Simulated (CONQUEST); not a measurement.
# TePb under changes of volume

One of the cells (33.730 Å³/atom); the others are scaled copies at fixed shape and fractional positions:

```
CELL_PARAMETERS angstrom
4.56932 0.00000 0.00000
0.00000 4.56932 0.00000
0.00000 0.00000 6.46200
ATOMIC_POSITIONS crystal
Pb 0.00000 0.00000 0.00000
Pb 0.50000 0.50000 0.50000
Te 0.00000 0.00000 0.50000
Te 0.50000 0.50000 0.00000
```

```yaml
Program: CONQUEST 1.3
Functional: PBE
Potentials_or_basis: PseudoDojo NC PBE, SZ, grid of 48 × 48 × 64 points
k_mesh: 6 × 6 × 4
Occupations: fermi-dirac, width 0.05 eV
Spin: no spin polarisation
```

```tsv
volume (Å³/atom)	energy over the lowest point (meV/atom)	pressure (GPa)	gap on the mesh (eV)
31.706	142.37	10.0	0.86
32.380	104.12	8.2	0.89
33.055	?	?	?
33.730	47.07	5.6	0.93
34.404	26.33	4.3	0.94
35.079	10.92	3.0	0.96
35.753	0.00	2.2	0.97
```

Q: What does the run at 33.055 Å³/atom give?

A: Energy over the lowest point 72.91 meV/atom; pressure 6.7 GPa; gap on the mesh 0.91 eV.

Worked out: A Birch-Murnaghan fit of order 3 (a polynomial in V^(-2/3)) to the other rows has no minimum within the range. It gives 72.60 meV/atom at 33.055 Å³/atom, against the run's 72.91, and -dE/dV = 6.8 GPa, against 6.7. A straight line through the other rows of the gap, of slope 0.903 eV per unit of ln V, gives 0.90 eV, against the run's 0.91.

Energies are extrapolated to zero smearing.

Caveats: the atomic basis is small; spin-orbit coupling is left out, which as a rule narrows the gap of such compounds by several tenths of an eV; the basis of atomic orbitals isn't converged, which shifts pressures, moduli and gaps; the run breaks the cell's symmetry a little (some runs).

A mesh can miss the band edges.

Cost: 7 timed runs behind this (PBE equation of state) took 11 to 13 s of wall time each (median 12 s), on one thread of Intel Xeon 6975P-C (Granite Rapids). Launch command: `Conquest`. The hosts were shared with other jobs.
